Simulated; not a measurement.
Crystal: TaRu.

```xyz
2
Lattice="1.6541 -2.3416 0.0000 1.6541 2.3416 0.0000 0.0000 0.0000 4.1624" Properties=species:S:1:pos:R:3 pbc="T T T"
Ta    1.6541    0.0000    2.0812
Ru    0.0000    0.0000    0.0000
```

The cell comes from a database or a generator and needn't be the stable form of this composition.

Base run:

- Program: an electronic-structure code
- Functional: LDA
- Potentials or basis: all-electron LAPW, scalar-relativistic
- Cutoff: 296 eV
- Density cutoff: 1183 eV
- Basis error allowed: 0.001 eV/atom
- k mesh: 10 × 10 × 7
- Occupations: fermi-dirac, width 0.05 eV
- Spin: no spin polarisation

Its results: pressure -13.9 GPa.

Question: The run is repeated on the same cell with these changes: functional from LDA to PBEsol; occupations from fermi-dirac, width 0.05 eV to gaussian, width 0.1 eV. What comes out?

Answer: Pressure -8.7 GPa.

Not every run made on this cell is shown here.

Time and hardware: of two timed runs behind this (inputs of 2 atoms), the shorter took 56 s of wall time and the longer 84 s, on one thread of Arm Neoverse V2 or Intel Xeon Platinum 8259CL (Skylake/Cascade Lake). The hosts were shared, and the program was a development build.
